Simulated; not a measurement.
CuO (Tenorite):

```
Cu O
1.0
     2.34185   -1.71130    0.00000
     2.34185    1.71130    0.00000
    -0.85003    0.00000    5.05787
Cu O
2 2
Cartesian
  0.7459 -0.8557 2.5289
  1.1709 0.8557 0.0000
  1.7043 0.2793 3.7934
  2.1293 -0.2793 1.2645
```

Base run:

```yaml
Program: an electronic-structure code
Functional: revPBE
Potentials_or_basis: built-in PAW
Cutoff: "420 eV (not typed: the program's choice for these potentials)"
k_mesh: 10 × 10 × 5
Occupations: fermi-dirac, width 0.05 eV
Spin: no spin polarisation
```

Its results: band gap on the k mesh none (metal or under the smearing width); pressure 9.8 GPa; largest force 0.211 eV/Å.

Question: The run is repeated on the same cell with these changes: functional from revPBE to PBEsol. What comes out?

Answer: Band gap on the k mesh none (metal or under the smearing width); pressure -2.7 GPa; largest force 0.362 eV/Å.

PBEsol binds more tightly than revPBE, so the same cell stands under less pressure.

Caveats: the run has no spin polarisation; semilocal functionals often make such compounds metallic where correlation or magnetic order opens a gap, which also shifts bond lengths; the PAW data sets come from PBE, with cores solved anew for the run's functional, which leaves a small shift of forces and pressure.

Wall-clock times with 4 atoms in the input: PBEsol band structure, 16 s; revPBE band structure, 18 s. They ran on 2 threads of Intel Xeon at 2.5 GHz (Skylake/Cascade Lake). The times give a sense of scale, and aren't a controlled comparison. The hosts were shared with other jobs. The program was a development build.
